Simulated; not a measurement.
**AlIr at 15 GPa (stress–strain coefficients): relaxed-ion elastic tensor**

All numbers below come from DFT PBE, scalar-relativistic, plane waves, PAW. Settings: 420 eV plane-wave cutoff, Γ-centred 14×14×14 mesh, Fermi-Dirac smearing of 0.15 eV. No spin polarisation.

The cell, relaxed at 15 GPa:
```yaml
crystal:
  lattice:
    - [2.95934, 0.00000, 0.00000]
    - [0.00000, 2.95934, 0.00000]
    - [0.00000, 0.00000, 2.95934]
  atoms:
    - { symbol: Al, position: [0.00000, 0.00000, 0.00000] }
    - { symbol: Ir, position: [0.50000, 0.50000, 0.50000] }
```

In a metal, frequencies and elastic constants depend on the k mesh and the smearing, soft modes and shear constants most. Spin–orbit coupling is left out, which can shift energies with elements as heavy as these. Other phases may be more stable at this pressure.

**Question.** Give the relaxed-ion elastic constants (GPa, Voigt order xx yy zz yz xz xy, on the axes of the cell above).

**Answer.**
C11 = 396.1, C12 = 243.3, C13 = 243.3, C22 = 396.1, C23 = 243.3, C33 = 396.1, C44 = 157.8, C55 = 157.8, C66 = 157.8 GPa; the others vanish.

**Question.** Is the crystal stable against homogeneous strain?

**Answer.** Yes: the least eigenvalue of the tensor is 152.8 GPa.

**Question.** And the moduli of a polycrystal (Hill averages)?

**Answer.** B = 294 GPa, G = 118 GPa, E = 312 GPa, ν = 0.32.

Whether AlIr exists in this form wasn't checked.

The PBE elastic-constant run behind this (2 atoms in its input) took 36 s of wall time on one thread (processor not recorded). The program was a development build.
